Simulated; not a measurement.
A plane-wave DFT run (scalar-relativistic PAW potentials unless the input names others): input and command.

```yaml
crystal:
  lattice:
    - [0.0, 3.0390034084, 3.0390034084]
    - [3.0390034084, 0.0, 3.0390034084]
    - [3.0390034084, 3.0390034084, 0.0]
  atoms:
    - { symbol: Cu, position: [0.25, 0.25, 0.25] }
    - { symbol: I, position: [0.0, 0.0, 0.0] }
basis:
  ecutwfc: 420
  ecutrho_ratio: 2
kpoints:
  mp_grid: { grid: [8, 8, 8] }
hamiltonian:
  xc: pbe
scf:
  occupations: { method: gaussian, width: 0.02 }
  max_iter: 80
output:
  forces: true
  eigenvalues: true
  stress: true
```

```bash
dft run input.yaml --threads 1 --pin off --max-ram 2560MiB --backend cpu --events-out ev --progress --plain --runs-dir out
```

Abridged log:
```
Basis set: ecut = 420 eV, 1067 PW (Γ), exchange–correlation on 60×60×60 points (8 copies of the dense FFT grid, shifted against one another)
Bands: 22, of which v1, the nominal top of the filled ones, is band 18 counted from 1 (17 counted from 0)
Symmetry: 24 space group operations
k-points: 29 of 512 (time reversal used)
SCF iter   1: F=—  HF=-14138.384163 eV  |F-HF|=—  |Δ(HF+E_count)|=         —  Δρ=1.34e-3  dr2=8.05e-4  ethr=1.77e-3  ⟨swp⟩=6.4  Hψ=3175  notcnv=0
SCF iter   2: F=—  HF=-14138.384456 eV  |F-HF|=—  |Δ(HF+E_count)|=   2.93e-4  Δρ=2.33e-3  dr2=1.89e-3  ethr=2.24e-6  ⟨swp⟩=3.0  Hψ=1564  notcnv=0
SCF iter   3: F=—  HF=-14138.384039 eV  |F-HF|=—  |Δ(HF+E_count)|=   4.18e-4  Δρ=2.05e-4  dr2=2.05e-5  ethr=2.24e-6  ⟨swp⟩=2.0  Hψ=1238  notcnv=0
SCF iter   4: F=—  HF=-14138.384079 eV  |F-HF|=—  |Δ(HF+E_count)|=   4.08e-5  Δρ=6.13e-5  dr2=1.45e-6  ethr=5.68e-8  ⟨swp⟩=2.0  Hψ=899  notcnv=0
SCF iter   5: F=—  HF=-14138.384085 eV  |F-HF|=—  |Δ(HF+E_count)|=   5.96e-6  Δρ=2.48e-5  dr2=3.34e-7  ethr=4.03e-9  ⟨swp⟩=2.0  Hψ=1044  notcnv=0
SCF iter   6: F=-14138.384086 eV  HF=-14138.384086 eV  |F-HF|=1.05e-8  |Δ(HF+E_count)|=   6.89e-7  Δρ=5.02e-6  dr2=9.42e-9  ethr=2.78e-10  ⟨swp⟩=7.0  Hψ=3092  notcnv=0
SCF 1 converged in 6 iterations: F = -14138.384086 eV  dr2 = 9.42e-9
SCF converged after 6 iterations
Free energy (F): -14138.384086 eV
Harris-Foulkes:  -14138.384086 eV  (|F-HF|=1.05e-8)
Internal energy: -14138.384086 eV  (E = F + TS)
E sigma→0 (E₀):  -14138.384086 eV
Fermi energy:    8.600654 eV
--- Forces (eV/Å), atoms counted from 1 ---
  atom   1  Cu     0.00000000     0.00000000     0.00000000
  atom   2  I      0.00000000     0.00000000     0.00000000
--- Stress (GPa, compression-positive) ---
        0.320205       0.000000       0.000000
        0.000000       0.320205       0.000000
        0.000000       0.000000       0.320205
  P = ⅓ Tr σ = 0.3202 GPa (3.202 kbar)
```

Q: What should be changed?

A: The fault is a density cutoff too low for products of the waves, which reach up to 4 times the waves' cutoff (basis.ecutrho_ratio: not typed → 2, the first being the value of the sound run). Setting it back cures it. The log, from which this was withheld above, says: «Warning: basis.ecutrho_ratio = 2 (ecutrho = 840 eV) is below the records' recommended 1680 eV» «settings of this run that can trade accuracy for cost: basis.ecutrho_ratio < 4. Do not mix this run's numbers with those of runs without the same settings; the input reference describes each key» The run converged all the same, with an energy at zero smearing 8.89 meV/atom below the reference's, pressure 0.32 GPa, largest force 0.000 eV/Å, gap on the mesh 1.10 eV, so convergence alone doesn't show that an input is right. A reference run from the same start on usual settings converged with pressure 0.02 GPa, largest force 0.000 eV/Å, gap on the mesh 1.10 eV.

The run took 2.8 s on 1 thread of Arm Neoverse V2, with other jobs on the host, peak memory 0.32 GiB.